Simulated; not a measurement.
**Al$_{2}$O$_{3}$ (R-3), an elastic constant from a strain scan**

Method: DFT r2SCAN, scalar-relativistic, plane waves, PAW. Cutoff 500 eV, Γ-centred 6×6×6 k-points, Gaussian smearing of 0.05 eV. No spin polarisation. Energies are free energies at this smearing, counted from the undisturbed cell; pressure is positive in compression.

Zero of the scan (relaxed at this level; this form isn't the usual structure):

```yaml
crystal:
  lattice:
    - [2.40092, 1.38617, 4.46845]
    - [-2.40092, 1.38617, 4.46845]
    - [0.00000, -2.77235, 4.46845]
  atoms:
    - { symbol: Al, position: [0.00000, 0.00000, 0.00000] }
    - { symbol: Al, position: [0.50000, 0.50000, 0.50000] }
    - { symbol: Al, position: [0.69325, 0.69325, 0.69325] }
    - { symbol: Al, position: [0.30675, 0.30675, 0.30675] }
    - { symbol: O, position: [0.39628, 0.10766, 0.72059] }
    - { symbol: O, position: [0.89234, 0.27941, 0.60372] }
    - { symbol: O, position: [0.27941, 0.60372, 0.89234] }
    - { symbol: O, position: [0.72059, 0.39628, 0.10766] }
    - { symbol: O, position: [0.10766, 0.72059, 0.39628] }
    - { symbol: O, position: [0.60372, 0.89234, 0.27941] }
```

The cell is strained by ε times the Voigt pattern (1, 1, 0, 0, 0, 0) (xx, yy, zz, yz, xz, xy; engineering shear) with fractional coordinates fixed. The cell holds 10 atoms in V0 = 89.23 Å³. The stress column is τ = (1/V0) dE/dε, got from the stress tensor σ (compression positive) at each point as −det(1 + εP) σ : P(1 + εP)⁻¹, with P the pattern as a tensor.

```csv
ε,ΔE (meV/atom),τ (GPa)
-0.0600,154.701,-99.470
-0.0450,83.870,-70.605
-0.0300,35.950,-44.579
-0.0150,8.674,-21.124
0.0000,0.000,-0.010
0.0150,8.064,18.978
0.0300,31.171,36.029
0.0450,67.770,51.320
0.0525,90.689,58.351
0.0600,?,?
```

Question: Which combination of elastic constants does this scan measure, and how large is it?

Answer: For small ε, τ = τ0 + Kε with K = pᵀCp, which for this pattern is C11 + C22 + 2 C12 in the Cartesian frame shown. The parabola through τ at ε = -0.0150, 0 and 0.0150 has slope K = 1337 GPa at zero. The energies per cell, E = NΔE, of the same two points give K = 2[E(ε₊)/ε₊ − E(ε₋)/ε₋]/[(ε₊ − ε₋)V0] = 1336 GPa, in agreement. These are clamped-ion values.

Question: Predict the withheld row at ε = 0.0600 from the harmonic law, and compare.

Answer: ΔE = V0(τ0 ε + Kε²/2)/N = 133.970 meV/atom and τ = 80.19 GPa. The calculation gives 116.461 meV/atom and 65.00 GPa: the energy lies 13 % below the harmonic value, as bonds soften when stretched.

Forces appear on the atoms along this scan, and letting them relax would lower the energy and soften the response.

Run times: 10 of the runs behind this (r2SCAN single point; inputs of 10 atoms) needed 9.8 to 14 s of wall time each (median 11 s), on 2 threads of Arm Neoverse V1 or Arm Neoverse V2. Launch command: `dft run input.yaml --threads 2 --pin off --max-ram 5120MiB --backend cpu --events-out ev --progress --plain --runs-dir out`. The hosts were shared with other jobs. The program was a development build.
